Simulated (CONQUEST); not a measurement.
BiBrO:

```xyz
6
Lattice="3.9160 0.0000 0.0000 0.0000 3.9160 0.0000 0.0000 0.0000 8.0770" Properties=species:S:1:pos:R:3 pbc="T T T"
Bi    0.0000    1.9580    1.2439
Bi    1.9580    0.0000    6.8331
Br    0.0000    1.9580    5.2743
Br    1.9580    0.0000    2.8027
O     1.9580    1.9580    0.0000
O     0.0000    0.0000    0.0000
```

| Item | Value |
| --- | --- |
| Program | CONQUEST 1.3 |
| Task | single point |
| Functional | PBEsol |
| Potentials or basis | PseudoDojo NC PBEsol, DZP, grid cutoff 150 Ha |
| k mesh | 7 × 7 × 4 |
| Occupations | fermi-dirac, width 0.05 eV |
| Spin | no spin polarisation |

On this cell: pressure 2.3 GPa; largest force 0.630 eV/Å; band gap on the k mesh 2.03 eV, indirect (least direct gap 2.20 eV).

The same run follows on a disturbed copy (atoms moved at random, drawn with an rms of 0.05 Å):

```xyz
6
Lattice="3.9160 0.0000 0.0000 0.0000 3.9160 0.0000 0.0000 0.0000 8.0770" Properties=species:S:1:pos:R:3 pbc="T T T"
Bi    3.9096    1.9539    1.2957
Bi    1.9682    0.0365    6.8698
Br    3.9070    2.0092    5.2823
Br    1.9418    0.0047    2.8067
O     1.9690    1.9632    0.0427
O     0.0153    0.0709    0.0037
```

Q: What changes?

A: The energy moves by +4.0 meV/atom; pressure 2.2 GPa; largest force 0.733 eV/Å; band gap on the k mesh 2.03 eV, indirect (least direct gap 2.21 eV).

Forces on the atoms (eV/Å):
```
Bi   0.082  0.221  0.279
Bi   0.008 -0.095 -0.726
Br   0.034 -0.068  0.019
Br   0.048  0.092  0.103
O   -0.073  0.364  0.018
O   -0.083 -0.515  0.306
```

Stress tensor (GPa, compression positive):
```
2.76 0.01 0.17
0.01 2.20 0.94
0.17 0.94 1.79
```

Caveats: spin-orbit coupling is left out, which as a rule narrows the gap of such compounds by several tenths of an eV; an odd mesh through Γ misses points on the zone boundary, where band edges often lie; the basis of atomic orbitals isn't converged, which shifts pressures, moduli and gaps.

Cost: of two timed runs behind this (PBEsol single point), the shorter needed 3.7 min of wall time and the longer 3.9 min, on one thread of Intel Xeon at 2.5 GHz (Skylake/Cascade Lake). Launch command: `OMP_NUM_THREADS=1 Conquest`. The hosts were shared with other jobs, which can slow a run.
